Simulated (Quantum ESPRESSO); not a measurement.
Crystal: SrNbO3.

```xyz
5
Lattice="4.0697 0.0000 0.0000 0.0000 4.0697 0.0000 0.0000 0.0000 4.0697" Properties=species:S:1:pos:R:3 pbc="T T T"
Nb    0.0000    0.0000    0.0000
Sr    2.0348    2.0348    2.0348
O     2.0348    0.0000    0.0000
O     0.0000    0.0000    2.0348
O     0.0000    2.0348    0.0000
```

The cell comes from a database or a generator and needn't be the stable form of this composition.

```yaml
Program: Quantum ESPRESSO 7.5
Task: phonons
Functional: PBEsol
Potentials_or_basis: GBRV 1.5 PBEsol
Cutoff: 612 eV
Density_cutoff: 4898 eV
k_mesh: 7 × 7 × 7
Occupations: gaussian, width 0.136 eV
Spin: no spin polarisation
Mixing_beta: 0.5
Most_SCF_iterations: 120
SCF_threshold: 1e-09 Ry
```

The cell and the atoms were relaxed first, to 12.96 Å³/atom (a = 4.017 Å, b = 4.017 Å, c = 4.017 Å, α = 90.00°, β = 90.00°, γ = 90.00°), and the response was taken there.

**Question.** Where do the zone-centre optical modes lie?

**Answer.** T1u at 90 cm⁻¹ (IR); T2u at 294 cm⁻¹ (silent); T1u at 361 cm⁻¹ (IR); T1u at 623 cm⁻¹ (IR).

Optical modes at Γ, degenerate ones joined:
```csv
cm⁻¹,components,symmetry,active in
90,3,T1u,IR
294,3,T2u,silent
361,3,T1u,IR
623,3,T1u,IR
```

Caveat: the mesh is thin for the phonons of a metal; an odd number of electrons without spin polarisation forces a metal; a magnetic or distorted state may lie lower.

A run of the PBEsol phonon calculation behind this took 23 min (wall time) on one thread of Arm Neoverse V2. The host was shared with other jobs.
